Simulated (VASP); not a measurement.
LaAg:

```xyz
2
Lattice="3.7600 0.0000 0.0000 0.0000 3.7600 0.0000 0.0000 0.0000 3.7600" Properties=species:S:1:pos:R:3 pbc="T T T"
La    1.8800    1.8800    1.8800
Ag    0.0000    0.0000    0.0000
```

```yaml
Program: VASP 6.6.1
Task: relaxation of cell and atoms
Functional: r2SCAN
Dispersion: rVV10
Potentials_or_basis: VASP PAW PBE potentials, release 64 (La, Ag)
Cutoff: 600 eV
k_mesh: 7 × 7 × 7
Occupations: methfessel-paxton, width 0.1 eV
Spin: no spin polarisation
```

At the start: pressure 1.5 GPa; volume 26.58 Å³/atom.

**Question.** Where does the relaxation end?

**Answer.** Over 3 steps the energy falls by 3.1 meV/atom and the volume is 27.26 Å³/atom (+2.6 %); space group Pm-3m (No. 221, to 0.05 Å).

Step by step:
```csv
step,energy change (eV),largest force (eV/Å),pressure (GPa),volume (Å³)
1,0.0000,0.0000,1.50,53.16
2,-0.0053,0.0000,-0.60,55.10
3,-0.0063,0.0000,0.00,54.53
```

Final structure:
```cif
data_structure
_symmetry_space_group_name_H-M 'P 1'
_symmetry_Int_Tables_number 1
_cell_length_a 3.7920
_cell_length_b 3.7920
_cell_length_c 3.7920
_cell_angle_alpha 90.000
_cell_angle_beta 90.000
_cell_angle_gamma 90.000
_cell_volume 54.53
loop_
_atom_site_label
_atom_site_type_symbol
_atom_site_fract_x
_atom_site_fract_y
_atom_site_fract_z
_atom_site_occupancy
La1 La 0.50000 0.50000 0.50000 1
Ag1 Ag 0.00000 0.00000 0.00000 1
```

Caveat: the PAW data sets were made with another functional, which shifts forces and pressure a little; pairwise dispersion overbinds metals, which lowers pressure and volume.

Timing: the VASP run behind this (2 atoms in its input) needed 2.5 min of wall time on one MPI rank of AMD EPYC 9R45 (Zen 5). Command: `mpirun -np 1 vasp_std > vasp.out`. The host was shared with other jobs.
